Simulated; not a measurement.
Structure from Materials Project entry mp-11274 (possibly hypothetical), not relaxed further.

BePd: DFT, r2SCAN, all-electron LAPW, scalar-relativistic.

Command: `dft run input.yaml --threads 1 --pin off --max-ram 2048MiB --backend cpu --events-out ev --progress --plain --runs-dir out` The run took about 34 s on 1 thread of a shared machine.

```yaml
crystal:
  lattice:
    - [2.81163727, 0.0, 0.0]
    - [0.0, 2.81163727, 0.0]
    - [0.0, 0.0, 2.81163727]
  atoms:
    - { symbol: Be, position: [0.0, 0.0, 0.0] }
    - { symbol: Pd, position: [0.5, 0.5, 0.5] }
kpoints:
  mp_grid: { grid: [13, 13, 13] }
  band_path:
    path:
      - [0.0, 0.0, 0.0]
      - [0.0, 0.5, 0.0]
      - [0.5, 0.5, 0.0]
      - [0.0, 0.0, 0.0]
      - [0.5, 0.5, 0.5]
      - [0.0, 0.5, 0.0]
      - [0.5, 0.5, 0.5]
      - [0.5, 0.5, 0.0]
    npoints: 8
scf:
  occupations: { method: fermi_dirac, width: 0.03 }
hamiltonian:
  xc: r2scan
  pseudopotentials: { kind: all_electron, lapw: { basis_error: 0.0005 } }
output:
  forces: true
  stress: true
  eigenvalues: true
  fatbands: true
  populations: true
  dos: { projected: true, de: 0.2, e_range: [-14, 8] }
```

Output:

```
Be: projections on atomic orbitals take those of the free atom 1s2 2s2, of charge +0.00 (hamiltonian.pseudopotentials.projection_atoms)
Pd: projections on atomic orbitals take those of the free atom 1s2 2s2 2p6 3s2 3p6 3d10 4s2 4p6 4d10, of charge +0.00 (hamiltonian.pseudopotentials.projection_atoms)
LAPW: plane waves up to 8.461 Å⁻¹, error target 5.0e-4 eV per atom; small_component_spin mean_spin; Be in spheres of 1.029 Å, 4 of its electrons in bands, Dirac shells []; Pd in spheres of 1.406 Å, 28 of its electrons in bands, Dirac shells []
Engine: dft
Pseudopotentials: kind: all_electron
Pseudopotential: Be, LAPW, valence charge 4, Koelling and Harmon's equation, gaussian nucleus
Pseudopotential: Pd, LAPW, valence charge 28, Koelling and Harmon's equation, gaussian nucleus
Functional definition: r2SCAN
  parameter k0 = 0.174
  parameter k1 = 0.065
  parameter a1 = 4.9479
  exchange = r2scan_x(k0 = k0, k1 = k1, a1 = a1)
  correlation = r2scan_c
Crystal: 2 atoms, lattice volume = 22.227 Å³
Basis set: ecut = 272.73745399340515 eV, 251 PW (Γ), exchange–correlation at level 3
Bands: 20, of which v1, the nominal top of the filled ones, is band 16 counted from 1 (15 counted from 0)
Symmetry: 48 space group operations
Space group: Pm-3m (ITA 221), of the structure as read, at distance tolerance 2.8e-5 Å
k-points: 84 of 2197
Non-local potential: Be, projectors of the file, none
Non-local potential: Pd, projectors of the file, none
Initial density: superposition of atomic densities (chi_scale 0.1, normalization cell, long waves kept (reshape's long-wave potential 0.00 eV rms))
Initial wavefunctions: plane waves of lowest kinetic energy (no species holds an atomic orbital)
Functional: x = r2scan, c = r2scan; τ floored in thin density (d = 2e-4 eV/Å³)
iter 1 solved again at ethr=6.29e-3 eV; its pass at ethr=1.00e-1 eV (dr2=2.01e0 eV) is discarded
SCF iter   1: F=—  HF=-137732.227196 eV  |F-HF|=—  |Δ(HF+E_count)|=         —  Δρ=8.24e-2  dr2=2.02e0  dr2_τ=5.58e0  ethr=6.29e-3  ⟨swp⟩=2.0  Hψ=10754  notcnv=0
preconditioner: auto → none  [metal: Δε(μ)=0.025 eV  Ē_g=10.319 eV  σ=0.030 eV  W_gap=0.20  n_scr=6 (ndim 8)  ℏωp=27.3 eV  f_vac=0.000  D(μ)=0.52/eV (n_scr^D=0)  sad-step TF]
iter 2 solved again at ethr=4.72e-4 eV; its pass at ethr=6.29e-3 eV (dr2=1.51e-1 eV) is discarded
SCF iter   2: F=—  HF=-137730.960360 eV  |F-HF|=—  |Δ(HF+E_count)|=    1.27e0  Δρ=2.51e-2  dr2=1.51e-1  dr2_τ=1.34e1  ethr=4.72e-4  ⟨swp⟩=2.0  Hψ=8410  notcnv=0
SCF iter   3: F=—  HF=-137729.910120 eV  |F-HF|=—  |Δ(HF+E_count)|=    1.05e0  Δρ=7.25e-3  dr2=1.17e-2  dr2_τ=2.75e-1  ethr=4.72e-4  ⟨swp⟩=3.0  Hψ=4963  notcnv=0
SCF iter   4: F=—  HF=-137729.915498 eV  |F-HF|=—  |Δ(HF+E_count)|=         —  Δρ=2.28e-3  dr2=8.25e-4  dr2_τ=2.77e-3  ethr=3.67e-5  ⟨swp⟩=2.8  Hψ=5032  notcnv=0
the basis was enlarged: its passes take 2.6 MiB over the memory plan, 1 of 1 planned eigensolver slots
SCF iter   5: F=—  HF=-137729.917528 eV  |F-HF|=—  |Δ(HF+E_count)|=   2.03e-3  Δρ=5.36e-4  dr2=9.90e-5  dr2_τ=3.94e-6  ethr=2.58e-6  ⟨swp⟩=3.0  Hψ=5025  notcnv=0
SCF iter   6: F=—  HF=-137729.917513 eV  |F-HF|=—  |Δ(HF+E_count)|=   1.48e-5  Δρ=1.20e-4  dr2=4.43e-6  dr2_τ=6.56e-6  ethr=3.09e-7  ⟨swp⟩=2.0  Hψ=4632  notcnv=0
SCF iter   7: F=-137729.917514 eV  HF=-137729.917514 eV  |F-HF|=4.31e-9  |Δ(HF+E_count)|=   1.06e-6  Δρ=5.81e-6  dr2=9.03e-9  dr2_τ=4.45e-8  ethr=1.38e-8  ⟨swp⟩=2.0  Hψ=4632  notcnv=0
SCF 1 converged in 7 iterations: F = -137729.917514 eV  dr2 = 9.03e-9
NSCF: frozen V_eff on 57 k-points
SCF converged after 7 iterations
Free energy (F): -137729.917514 eV
Harris-Foulkes:  -137729.917514 eV  (|F-HF|=4.31e-9)
Internal energy: -137729.913483 eV  (E = F + TS)
E sigma→0 (E₀):  -137729.915499 eV
Entropy (-TS):   -0.004031 eV (-2.016 meV/atom)
Fermi energy:    18.189199 eV
--- Per-component energies (eV) ---
  E_band       = -3459.237314
  E_kinetic    = 143708.617804
  E_xc         = -4023.815487
  E_electrostatic = -277414.715800  (all electrons and nuclei)
  E_smearing   = -0.004031  (= −TS)
  E_closure    = 0.000000  (closes the sum)
  Σ components = -137729.917514   (vs F -137729.917514, Δ=0.00e0)
  Basis errors (estimates in eV, not in F): energy 1.1e-4 per atom: plane waves 8.8e-5 (6.0e-5 summed), levels above the bands 7.1e-112, relativity 2.3e-7, radial functions 2.4e-5, core shells 3.8e-8; eigenvalues (radial functions only) 1.2e-6; not estimated: angular momenta, meshes, grids; target (lapw.basis_error) 5.0e-4; muffin-tin radii Be 1.029 Å, Pd 1.406 Å
--- Forces (eV/Å), atoms counted from 1 ---
  atom   1  Be    -0.00000000     0.00000000    -0.00000000
  atom   2  Pd     0.00000000     0.00000000     0.00000000
  max |Σ_I F_I| component: 2.51e-31 eV/Å
--- Stress (GPa, compression-positive) ---
        0.240278       0.000000       0.000000
        0.000000       0.240278       0.000000
        0.000000       0.000000       0.240278
  P = ⅓ Tr σ = 0.2403 GPa (2.403 kbar)
--- Band table (eV; the first three rows and the last of 84) ---
  k-point 0: bands = ["-310.6371", "-310.6371", "-310.6340", "-310.6340", "-310.6340", "-85.0195", "-69.7371", "-34.5347", "-34.5347", "-34.5347", "7.9117", "12.3075", "12.3075", "15.6588", "15.6588", "15.6588", "24.0433", "24.0433", "24.0433", "32.9271"]
  k-point 1: bands = ["-310.6371", "-310.6371", "-310.6340", "-310.6340", "-310.6340", "-85.0194", "-69.7362", "-34.5459", "-34.5337", "-34.5337", "8.0330", "12.3356", "12.3682", "15.5429", "15.5429", "15.6672", "23.5456", "24.2711", "24.2711", "32.7282"]
  k-point 2: bands = ["-310.6371", "-310.6371", "-310.6340", "-310.6340", "-310.6340", "-85.0194", "-69.7337", "-34.5770", "-34.5310", "-34.5310", "8.3842", "12.4145", "12.5376", "15.2432", "15.2432", "15.6906", "22.3725", "24.9066", "24.9066", "32.1992"]
  k-point 83: bands = ["-310.6371", "-310.6371", "-310.6340", "-310.6340", "-310.6340", "-85.0182", "-69.6920", "-34.6837", "-34.6835", "-34.6835", "11.4108", "11.4587", "11.4587", "16.7277", "16.7277", "22.7297", "23.3903", "23.8154", "23.8154", "25.7595"]
--- Löwdin populations: 2 sites ---
  site symbol       q [e]
     0     Be      3.4089
     1     Pd     45.6184
  spilling = 0.019455 (of n_electrons = 50.000000)
```

populations.tsv:

```
# site	symbol	l	j	q
# orbitals = lowdin
# n_electrons = 50.000000
# spilling = 0.019455
# projection_atom_Be: 1s2 2s2
# projection_atom_Pd: 1s2 2s2 2p6 3s2 3p6 3d10 4s2 4p6 4d10
0	Be	0_1S	-	1.997788
0	Be	0_2S	-	1.411064
1	Pd	0_1S	-	2.000000
1	Pd	0_2S	-	1.999991
1	Pd	0_3S	-	1.999881
1	Pd	0_4S	-	1.998157
1	Pd	1_2P	-	5.999998
1	Pd	1_3P	-	5.999959
1	Pd	1_4P	-	5.997790
1	Pd	2_3D	-	9.999976
1	Pd	2_4D	-	9.622658
```

Spin polarisation is left out, and whether a magnetic state lies lower isn't shown here.
